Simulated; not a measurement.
# InGaP2: the effect of functional

Crystal: InGaP2.

```
In Ga P
1.0
     2.05405    1.18591    6.72165
    -2.05405    1.18591    6.72165
     0.00000   -2.37181    6.72165
In Ga P
1 1 2
Direct
  0.49975 0.49975 0.49975
  0.99978 0.99978 0.99978
  0.37004 0.37004 0.37004
  0.88043 0.88043 0.88043
```

The cell comes from a database or a generator and needn't be the stable form of this composition.

The cell isn't the ideal one: volume scaled by 1.04.

Alike in all runs:

- Program: an electronic-structure code
- Task: single point
- Potentials or basis: all-electron LAPW, scalar-relativistic
- Basis error allowed: 0.002 eV/atom
- k mesh: 8 × 8 × 8
- Occupations: fermi-dirac, width 0.05 eV
- Spin: no spin polarisation

```tsv
functional	cutoff	gap on the mesh (eV)	pressure (GPa)	largest force (eV/Å)
LDA	241 eV (chosen from the basis error)	0.16	-6.4	0.10
PBEsol	241 eV (chosen from the basis error)	0.27	-4.8	0.08
r2SCAN	240 eV (chosen from the basis error)	?	?	?
```

**Question.** What does the run with functional r2SCAN give?

**Answer.** gap on the mesh 0.72 eV; pressure -4.3 GPa; largest force 0.10 eV/Å.

Caveats: spin-orbit coupling is left out, which moves the levels of the heavy elements.

A k mesh can miss the band edges.

Wall-clock times with 4 atoms in the input: LDA single point, 53 s; r2SCAN single point, 55 s; PBEsol single point, 56 s. They ran on 2 threads of Intel Xeon at 2.7 GHz. This isn't a like-for-like benchmark. The hosts were shared with other jobs. The program was a development build.
